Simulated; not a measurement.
# GdCd (Pm-3m): convergence with ecutrho ratio

Aim: find how far ecutrho ratio must go before the results for GdCd settle, at PBEsol. This setting moves, with any that are tied to it; all else stays.

Everything below comes from runs of the program. Logs are shortened: lines on timing, memory, paths and dates and some standing lists are left out, and cuts for length are marked.

### 1 Starting point

The structure is cubic, space group Pm-3m (No. 221). The conventional cell has a = 3.760 Å, b = 3.760 Å, c = 3.760 Å, α = 90.00°, β = 90.00°, γ = 90.00°. Gd (site symmetry m-3m) has 8 Cd at 3.26 Å as nearest neighbours. Cd (site symmetry m-3m) has 8 Gd at 3.26 Å as nearest neighbours.

The cell comes from a database or a generator and needn't be the stable form of this composition.

### 2 With ecutrho ratio 4

Contents of input.yaml:

```yaml
crystal:
  lattice:
    - [3.75958674, 0.0, 0.0]
    - [0.0, 3.75958674, 0.0]
    - [0.0, 0.0, 3.75958674]
  atoms:
    - { symbol: Gd, position: [0.5, 0.5, 0.5], spin: 7.0 }
    - { symbol: Cd, position: [0.0, 0.0, 0.0] }
hamiltonian:
  xc: pbesol
  pseudopotentials: { kind: paw }
magnetization:
  spin_polarized: true
kpoints:
  mp_grid: { grid: [6, 6, 6] }
scf:
  occupations: { method: gaussian, width: 0.05 }
output:
  forces: true
  stress: true
  eigenvalues: true
basis:
  ecutrho_ratio: 4
```

Potentials or basis: built-in PAW.

Run with:

```bash
$ dft run input.yaml --threads 2 --pin off --max-ram 5632MiB --backend cpu --events-out ev --progress --plain --runs-dir out
```

Wall time 2.6 s (2 threads of Arm Neoverse V2, shared host); peak memory 0.37 GiB.

What came out:

* Free energy: -17412.7518 eV
* Pressure: -2.0 GPa
* Band gap on the k mesh: none (metal or under the smearing width)
* Net moment: 7.46 μB per cell
* Absolute moment: 7.47 μB per cell
* Site moments: Gd +7.15; Cd +0.02 μB

### 3 With ecutrho ratio 5

input.yaml: that of step 2 with these lines changed.

```diff
@@ -22,2 +22,2 @@
 basis:
-  ecutrho_ratio: 4
+  ecutrho_ratio: 5
```

Potentials or basis: built-in PAW.

Run with:

```bash
$ dft run input.yaml --threads 2 --pin off --max-ram 5632MiB --backend cpu --events-out ev --progress --plain --runs-dir out
```

It took 2.7 s on 2 threads of Arm Neoverse V2, shared host; peak memory 0.38 GiB.

Results:

* Free energy: -17412.7518 eV
* Pressure: -2.0 GPa
* Band gap on the k mesh: none (metal or under the smearing width)
* Net moment: 7.46 μB per cell
* Absolute moment: 7.47 μB per cell
* Site moments: Gd +7.15; Cd +0.02 μB

### 4 With ecutrho ratio 6

input.yaml: that of step 3 with these lines changed.

```diff
@@ -22,2 +22,2 @@
 basis:
-  ecutrho_ratio: 5
+  ecutrho_ratio: 6
```

Run with:

```bash
$ dft run input.yaml --threads 2 --pin off --max-ram 5632MiB --backend cpu --events-out ev --progress --plain --runs-dir out
```

It took 2.7 s on 2 threads of Arm Neoverse V2, shared host; peak memory 0.39 GiB.

What came out:

```
Free energy            : -17412.7518 eV
Pressure               : -2.0 GPa
Band gap on the k mesh : none (metal or under the smearing width)
Net moment             : 7.46 μB per cell
Absolute moment        : 7.47 μB per cell
Site moments           : Gd +7.15; Cd +0.02 μB
```

### 5 With ecutrho ratio 8

input.yaml: that of step 4 with these lines changed.

```diff
@@ -22,2 +22,2 @@
 basis:
-  ecutrho_ratio: 6
+  ecutrho_ratio: 8
```

Run with:

```bash
$ dft run input.yaml --threads 2 --pin off --max-ram 5632MiB --backend cpu --events-out ev --progress --plain --runs-dir out
```

Run time: 2.8 s. Hardware: 2 threads of Arm Neoverse V2, shared host; peak memory 0.41 GiB.

It converged, with:

```yaml
Free_energy: -17412.7518 eV
Pressure: -2.0 GPa
Band_gap_on_the_k_mesh: none (metal or under the smearing width)
Net_moment: 7.46 μB per cell
Absolute_moment: 7.47 μB per cell
Site_moments: Gd +7.15; Cd +0.02 μB
```

### 6 With ecutrho ratio 10

input.yaml: that of step 5 with these lines changed.

```diff
@@ -22,2 +22,2 @@
 basis:
-  ecutrho_ratio: 8
+  ecutrho_ratio: 10
```

Potentials or basis: built-in PAW.

Run with:

```bash
$ dft run input.yaml --threads 2 --pin off --max-ram 5632MiB --backend cpu --events-out ev --progress --plain --runs-dir out
```

Wall time 2.9 s (2 threads of Arm Neoverse V2, shared host); peak memory 0.43 GiB.

Results (log left out):

```yaml
Free_energy: -17412.7518 eV
Pressure: -2.0 GPa
Band_gap_on_the_k_mesh: none (metal or under the smearing width)
Net_moment: 7.46 μB per cell
Absolute_moment: 7.47 μB per cell
Site_moments: Gd +7.15; Cd +0.02 μB
```

### 7 With ecutrho ratio 12

input.yaml: that of step 6 with these lines changed.

```diff
@@ -22,2 +22,2 @@
 basis:
-  ecutrho_ratio: 10
+  ecutrho_ratio: 12
```

Potentials or basis: built-in PAW.

Run with:

```bash
$ dft run input.yaml --threads 2 --pin off --max-ram 5632MiB --backend cpu --events-out ev --progress --plain --runs-dir out
```

Log:

```text
Warning: RAYON_NUM_THREADS=2 ignored (pool sized by the plan → 2); use --threads N
Engine: dft, aarch64-unknown-linux-gnu
Pseudopotentials: kind: paw
Pseudopotential: Gd, paw, valence charge 18, recommended cutoff 420 eV (normal), Gd.paw
Pseudopotential: Cd, paw, valence charge 20, recommended cutoff 420 eV (normal), Cd.paw
Functional definition: PBEsol
  exchange = pbesol_x
  correlation = pbesol_c
Crystal: 2 atoms, lattice volume = 53.140 Å³
Basis set: ecut = 420 eV, 1021 PW (Γ), exchange–correlation on 90×90×90 points (8 copies of the dense FFT grid, shifted against one another)
Bands: 27, of which v1, the nominal top of the filled ones, is band 19 counted from 1 (18 counted from 0)
Symmetry: 48 space group operations
Space group: Pm-3m (ITA 221), of the structure as read, at distance tolerance 3.8e-5 Å
Magnetic group: BNS 221.92 (UNI 1594), of the structure as read, at distance tolerance 3.8e-5 Å
k-points: 20 of 216
Non-local potential: Gd, projectors of the file, l = 0: 3, l = 1: 2, l = 2: 2, l = 3: 3
Non-local potential: Cd, projectors of the file, l = 0: 3, l = 1: 2, l = 2: 2, l = 3: 1
PAW form: soft (Blöchl's): semilocal exchange-correlation on the pseudo side does not see the compensation charge
PAW frozen core: Gd, regenerated for the run's functional, and the local potential with it (the file was generated under x = pbe(κ = 0.804, μ = 0.2195149727645171), c = pbe(β = 0.06672455060314922))
PAW frozen core: Cd, regenerated for the run's functional, and the local potential with it (the file was generated under x = pbe(κ = 0.804, μ = 0.2195149727645171), c = pbe(β = 0.06672455060314922))
PAW one-centre angular grid: Gd, 590 points (default); XC on 64 Gauss nodes
PAW one-centre angular grid: Cd, 590 points (default); XC on 64 Gauss nodes
Initial density: superposition of atomic densities (chi_scale 0.1, normalization cell)
Starting moments: Σ|m| = 7 μB on 1 of 2 sites
Initial wavefunctions: pseudopotential atomic-orbital guess
Functional: x = pbesol(κ = 0.804, μ = 0.12345679012345678), c = pbesol(β = 0.046)
iter 1 solved again at ethr=2.44e-3 eV; its pass at ethr=3.10e-3 eV (dr2=9.26e-1 eV) is discarded
SCF iter   1: F=—  HF=-17412.842450 eV  |F-HF|=—  |Δ(HF+E_count)|=         —  Δρ=2.65e-2 (↑1.98e-2 ↓2.65e-2)  dr2=9.25e-1  dr2_m=8.83e-2  M=7.171 μB ∫|m|=7.176 μB  β_m=0.30  ethr=2.44e-3  ⟨swp⟩=1.0  Hψ=5219  notcnv=0
Mixer restart at iter 1: flushing history
preconditioner: auto → Resta (q_TF=auto, 2.580 Å⁻¹)  ε∞=7.7  [insulator: Δε(μ)=0.057 eV  Ē_g=10.427 eV  σ=0.050 eV  W_gap=0.56  n_scr=18 (ndim 8)  ℏωp=27.0 eV  f_vac=0.000  D(μ)=2.45/eV (n_scr^D=18)  ε∞_Penn≈7.7]
spin=Collinear: Resta preconditioning applied to the charge; magnetization (m = ρ↑ − ρ↓) channel mixes plain (no charge-response kernel on spin).
SCF iter   2: F=—  HF=-17412.698767 eV  |F-HF|=—  |Δ(HF+E_count)|=   1.44e-1  Δρ=1.94e-2 (↑1.15e-2 ↓1.94e-2)  dr2=3.49e-1  dr2_m=6.00e-2  M=7.198 μB ∫|m|=7.203 μB  β_m=0.59  ethr=2.44e-3  ⟨swp⟩=2.3  Hψ=1392  notcnv=0
preconditioner: auto → Kerker (q_TF=auto, 2.580 Å⁻¹)  [metal: Δε(μ)=0.012 eV  Ē_g=10.622 eV  σ=0.050 eV  W_gap=0.14  n_scr=18 (ndim 8)  ℏωp=27.0 eV  f_vac=0.000  D(μ)=1.99/eV (n_scr^D=18)]
spin=Collinear: Kerker preconditioning applied to the charge; magnetization (m = ρ↑ − ρ↓) channel mixes plain (no charge-response kernel on spin).
SCF iter   3: F=—  HF=-17412.713170 eV  |F-HF|=—  |Δ(HF+E_count)|=   1.44e-2  Δρ=8.68e-3 (↑3.87e-3 ↓8.68e-3)  dr2=3.65e-2  dr2_m=1.45e-2  M=7.284 μB ∫|m|=7.293 μB  β_m=0.80  ethr=9.18e-4  ⟨swp⟩=2.3  Hψ=2131  notcnv=0  defer=34
SCF iter   4: F=—  HF=-17412.751225 eV  |F-HF|=—  |Δ(HF+E_count)|=   3.81e-2  Δρ=3.87e-3 (↑2.57e-3 ↓3.87e-3)  dr2=2.18e-2  dr2_m=8.37e-4  M=7.439 μB ∫|m|=7.446 μB  β_m=0.70  ethr=9.61e-5  ⟨swp⟩=2.5  Hψ=2043  notcnv=0  defer=34
SCF iter   5: F=—  HF=-17412.751021 eV  |F-HF|=—  |Δ(HF+E_count)|=   2.04e-4  Δρ=1.59e-3 (↑1.11e-3 ↓1.59e-3)  dr2=2.29e-3  dr2_m=4.69e-4  M=7.454 μB ∫|m|=7.462 μB  β_m=0.82  ethr=5.73e-5  ⟨swp⟩=2.5  Hψ=2256  notcnv=0  defer=40
SCF iter   6: F=—  HF=-17412.751615 eV  |F-HF|=—  |Δ(HF+E_count)|=   5.94e-4  Δρ=4.98e-4 (↑3.90e-4 ↓4.98e-4)  dr2=1.59e-4  dr2_m=3.55e-5  M=7.464 μB ∫|m|=7.475 μB  β_m=0.87  ethr=6.02e-6  ⟨swp⟩=2.0  Hψ=1844  notcnv=0  defer=40
SCF iter   7: F=—  HF=-17412.751812 eV  |F-HF|=—  |Δ(HF+E_count)|=   1.97e-4  Δρ=1.33e-4 (↑1.12e-4 ↓1.33e-4)  dr2=1.92e-5  dr2_m=2.79e-6  M=7.463 μB ∫|m|=7.473 μB  β_m=0.93  ethr=4.19e-7  ⟨swp⟩=2.0  Hψ=1862  notcnv=0  defer=40
SCF iter   8: F=—  HF=-17412.751818 eV  |F-HF|=—  |Δ(HF+E_count)|=   5.63e-6  Δρ=3.42e-5 (↑3.42e-5 ↓3.41e-5)  dr2=2.08e-6  dr2_m=1.64e-7  M=7.463 μB ∫|m|=7.473 μB  β_m=0.97  ethr=5.06e-8  ⟨swp⟩=2.0  Hψ=1616  notcnv=0  defer=40
SCF iter   9: F=—  HF=-17412.751818 eV  |F-HF|=—  |Δ(HF+E_count)|=   5.56e-7  Δρ=1.51e-5 (↑8.88e-6 ↓1.51e-5)  dr2=2.29e-7  dr2_m=2.84e-8  M=7.463 μB ∫|m|=7.473 μB  β_m=0.98  ethr=5.48e-9  ⟨swp⟩=1.6  Hψ=1130  notcnv=0  defer=40
SCF iter  10: F=—  HF=-17412.751818 eV  |F-HF|=—  |Δ(HF+E_count)|=   1.24e-7  Δρ=2.66e-6 (↑2.11e-6 ↓2.66e-6)  dr2=5.36e-9  dr2_m=1.58e-9  M=7.463 μB ∫|m|=7.473 μB  β_m=0.99  ethr=6.03e-10  ⟨swp⟩=2.0  Hψ=1685  notcnv=0  defer=40
SCF iter  11: F=-17412.751818 eV  HF=-17412.751818 eV  |F-HF|=1.56e-10  |Δ(HF+E_count)|=   8.01e-9  Δρ=9.39e-7 (↑4.83e-7 ↓9.39e-7)  dr2=3.20e-10  dr2_m=1.97e-10  M=7.463 μB ∫|m|=7.473 μB  ethr=1.41e-11  ⟨swp⟩=4.7  Hψ=3724  notcnv=0
SCF 1 converged in 11 iterations: F = -17412.751818 eV  dr2 = 3.20e-10
SCF converged after 11 iterations
Magnetization: 7.4631 μB (22.7315 up, 15.2685 down)
Absolute magnetization: 7.4739 μB (∫|ρ↑−ρ↓|, with the PAW one-centre terms)
Spin contamination: 0.0141 ħ² per cell (⟨S²⟩ above its minimum at these occupations)
Per-site moments (μB) at R_I (Å): [(7.151737720775334, 1.3430577701355877), (0.021712507370801454, 1.3430577701355877)]
Free energy (F): -17412.751818 eV
Harris-Foulkes:  -17412.751818 eV  (|F-HF|=1.56e-10)
Internal energy: -17412.749024 eV  (E = F + TS)
E sigma→0 (E₀):  -17412.750421 eV
Entropy (-TS):   -0.002794 eV (-1.397 meV/atom)
Fermi energy:    13.355786 eV
--- Per-component energies (eV) ---
  E_band       = -423.247556
  E_kinetic    = 906.611764
  E_local      = -5143.161989  (includes V_loc(G=0)·N_el)
  E_nonlocal   = 328.085268
  E_hartree    = 2300.818348
  E_xc         = -407.042601
  E_vxc        = -473.402301  (∫ρ·V_xc dr)
  E_paw        = -10359.404279  (= ΣΔE_a)
  E_vpaw       = -643.017841  (= ΣTr[D̂ρ^β])
  E_aug_tail   = 0.000000  (compensation charges beyond the density's cutoff)
  E_ewald      = -5039.658665
  E_core_change = 1.003131  (= ΣΔE_core)
  E_smearing   = -0.002794  (= −TS)
  E_closure    = 0.000000  (closes the sum)
  Σ components = -17412.751818   (vs F -17412.751818, Δ=0.00e0)
--- Forces (eV/Å), atoms counted from 1 ---
  atom   1  Gd     0.00000000     0.00000000     0.00000000
  atom   2  Cd    -0.00000000    -0.00000000     0.00000000
  max |Σ_I F_I| component: 3.80e-29 eV/Å
--- Stress (GPa, compression-positive) ---
       -2.019878      -0.000000       0.000000
        0.000000      -2.019878      -0.000000
        0.000000       0.000000      -2.019878
  P = ⅓ Tr σ = -2.0199 GPa (-20.199 kbar)
--- Band table (eV; the first three rows and the last of 40) ---
  k-point 0 ↑: bands = ["-89.1053", "-50.1724", "-50.1724", "-50.1724", "-31.8964", "-9.2130", "-9.2130", "-9.2130", "4.7012", "4.7012", "4.9744", "4.9744", "4.9744", "6.5216", "8.6606", "8.6606", "8.6606", "8.6712", "8.6712", "8.6712", "8.6864", "13.0787", "13.0787", "17.1423", "17.1423", "17.1423", "17.9741"]
  k-point 1 ↑: bands = ["-89.1053", "-50.1728", "-50.1724", "-50.1724", "-31.8933", "-9.2835", "-9.2079", "-9.2079", "4.7170", "4.7751", "4.9606", "4.9606", "4.9789", "6.9157", "8.6450", "8.6686", "8.6686", "8.6712", "8.6789", "8.6789", "8.6896", "12.9630", "13.1117", "15.8806", "15.8806", "16.9514", "17.1277"]
  k-point 2 ↑: bands = ["-89.1053", "-50.1734", "-50.1724", "-50.1724", "-31.8870", "-9.4211", "-9.1976", "-9.1976", "4.7488", "4.9211", "4.9336", "4.9336", "4.9880", "8.0113", "8.6330", "8.6713", "8.6805", "8.6805", "8.6962", "8.6997", "8.6997", "11.6815", "13.1824", "14.8005", "14.8005", "17.0980", "17.1952"]
  k-point 19 ↓: bands = ["-89.0937", "-50.1633", "-50.1633", "-50.1633", "-28.7302", "-7.1097", "-7.1097", "-7.1097", "4.8704", "4.8704", "4.8704", "5.2071", "5.2071", "11.9056", "11.9056", "11.9056", "12.6279", "13.8207", "13.8207", "13.8207", "13.8751", "13.8751", "13.8751", "14.6653", "19.2368", "19.2368", "19.2368"]
```

It took 3 s on 2 threads of Arm Neoverse V2, shared host; peak memory 0.46 GiB.

What came out:

```
Free energy            : -17412.7518 eV
Pressure               : -2.0 GPa
Band gap on the k mesh : none (metal or under the smearing width)
Net moment             : 7.46 μB per cell
Absolute moment        : 7.47 μB per cell
Site moments           : Gd +7.15; Cd +0.02 μB
```

### 8 Summary

| ecutrho ratio | energy less the tightest run, at zero smearing (meV/atom) | SCF cycles | CPU time (s) | peak memory (GiB) |
| --- | --- | --- | --- | --- |
| 4 | 0.00 | 11 | 4.8 | 0.37 |
| 5 | 0.00 | 11 | 4.9 | 0.38 |
| 6 | 0.00 | 11 | 4.9 | 0.39 |
| 8 | 0.00 | 11 | 5.1 | 0.41 |
| 10 | 0.00 | 11 | 5.3 | 0.43 |
| 12 | 0.00 | 11 | 5.5 | 0.46 |

Against the tightest run, the energy stays within 1 meV/atom from 4 on. The tightest run that finished is the yardstick and may itself not be fully converged.

Caveats: spin-orbit coupling is left out, which moves the levels of the heavy elements; without U or exact exchange the f levels are misplaced, which can shift volumes; the PAW data sets come from PBE, with cores solved anew for the run's functional, which leaves a small shift of forces and pressure.
